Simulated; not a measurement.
CsCl (Fm-3m), one atom moved over a plane

Computed with an electronic-structure code, DFT LDA, scalar-relativistic, plane waves, PAW. The runs took a 420 eV cutoff, a Γ-centred 6×6×6 mesh and Gaussian smearing (0.05 eV). No spin polarisation. Energies are free energies at this smearing, counted from the undisturbed cell; pressure is positive in compression.

Zero of the scan (as given, not relaxed at this level; it stands at -1.7 GPa; this rock-salt form isn't the usual structure):

```xyz
2
Lattice="0.0000 3.5100 3.5100 3.5100 0.0000 3.5100 3.5100 3.5100 0.0000" Properties=species:S:1:pos:R:3 pbc="T T T"
Cs    0.0000    0.0000    0.0000
Cl    3.5100    3.5100    3.5100
```

Atom 2 (Cl) is moved by p along (0.707, 0.707, 0.000) and q along (0.000, 0.000, 1.000) (Å), all else fixed. Points are written (p, q).

p was sampled at -0.600, -0.300, 0.000, 0.300, 0.600 and q at -0.600, -0.300, 0.000, 0.300, 0.600.

Task: Where on the computed points is the energy highest, and how high?

Result: At (-0.600, -0.600), (-0.600, 0.600), (0.600, -0.600), (0.600, 0.600): 0.27 eV/cell.

Task: Away from (0, 0), which computed point is lowest?

Result: (-0.300, 0.000), (0.300, 0.000): 0.03 eV/cell.

The map, in eV/cell:

```
 p \ q  -0.600  -0.300  0.000  0.300  0.600
-0.600    0.27    0.16   0.14   0.16   0.27
-0.300    0.22    0.06   0.03   0.06   0.22
 0.000    0.21    0.04   0.00   0.04   0.21
 0.300    0.22    0.06   0.03   0.06   0.22
 0.600    0.27    0.16   0.14   0.16   0.27
```

Time and hardware: 9 of the runs behind this (LDA single point; inputs of 2 atoms) needed 2.2 to 9.1 s of wall time each (median 6.2 s), on one thread of Arm Neoverse N1 or Arm Neoverse V2. Launch command: `dft run input.yaml --threads 1 --pin off --max-ram 2560MiB --backend cpu --events-out ev --progress --plain --runs-dir out`. The hosts were shared, so the times are rough. The program was a development build.
